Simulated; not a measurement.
# Density of states of NaIn

```cif
data_structure
_symmetry_space_group_name_H-M 'Fd-3m:1'
_symmetry_Int_Tables_number 227
_cell_length_a 7.3159
_cell_length_b 7.3159
_cell_length_c 7.3159
_cell_angle_alpha 90.000
_cell_angle_beta 90.000
_cell_angle_gamma 90.000
_cell_volume 391.57
loop_
_atom_site_label
_atom_site_type_symbol
_atom_site_symmetry_multiplicity
_atom_site_Wyckoff_symbol
_atom_site_fract_x
_atom_site_fract_y
_atom_site_fract_z
_atom_site_occupancy
Na1 Na 8 b 0.00000 0.00000 0.50000 1
In1 In 8 a 0.50000 0.00000 0.50000 1
```

The runs use the primitive cell with vectors (0.000, 3.658, 3.658), (3.658, 0.000, 3.658), (3.658, 3.658, 0.000) Å, to which the k mesh refers.

The cell is the one relaxed in the Materials Project (mp-20628), not relaxed further here; entries there can be hypothetical.

No spin–orbit coupling, which matters for the heavy atoms here.

The calculation used an electronic-structure code, DFT, r2SCAN, all-electron LAPW, scalar-relativistic.

Settings: a Γ-centred 9×9×9 k mesh, Fermi–Dirac smearing of 0.05 eV, basis error target 1 meV/atom, no spin polarisation.

States per eV and cell, averaged over 0.4 eV, from -8.6 to 3.2 eV, with energies (bin centres) from the Fermi level; empty bins are left out. 

| E (eV) | total |
| --- | --- |
| -8.5 | 0.20 |
| -8.1 | 0.50 |
| -7.7 | 0.73 |
| -7.3 | 1.12 |
| -6.9 | 1.25 |
| -6.5 | 0.94 |
| -6.1 | 0.26 |
| -5.7 | 0.38 |
| -5.3 | 1.26 |
| -4.9 | 1.19 |
| -4.5 | 0.68 |
| -4.1 | 0.45 |
| -3.7 | 0.34 |
| -3.3 | 0.24 |
| -2.9 | 1.44 |
| -2.5 | 1.44 |
| -2.1 | 1.82 |
| -1.7 | 1.90 |
| -1.3 | 1.61 |
| -0.9 | 1.34 |
| -0.5 | 0.61 |
| -0.1 | 0.37 |
| 0.3 | 0.81 |
| 0.7 | 2.24 |
| 1.1 | 2.06 |
| 1.5 | 1.24 |
| 1.9 | 1.96 |
| 2.3 | 1.90 |
| 2.7 | 1.57 |
| 3.1 | 1.88 |

Timing: the run behind this (4 atoms in its input) took 66 s (wall time) on one thread of Arm Neoverse V1. Command: `dft run input.yaml --threads 1 --pin off --max-ram 4096MiB --backend cpu --events-out ev --progress --plain --runs-dir out`. The host was shared, and the program was a development build.
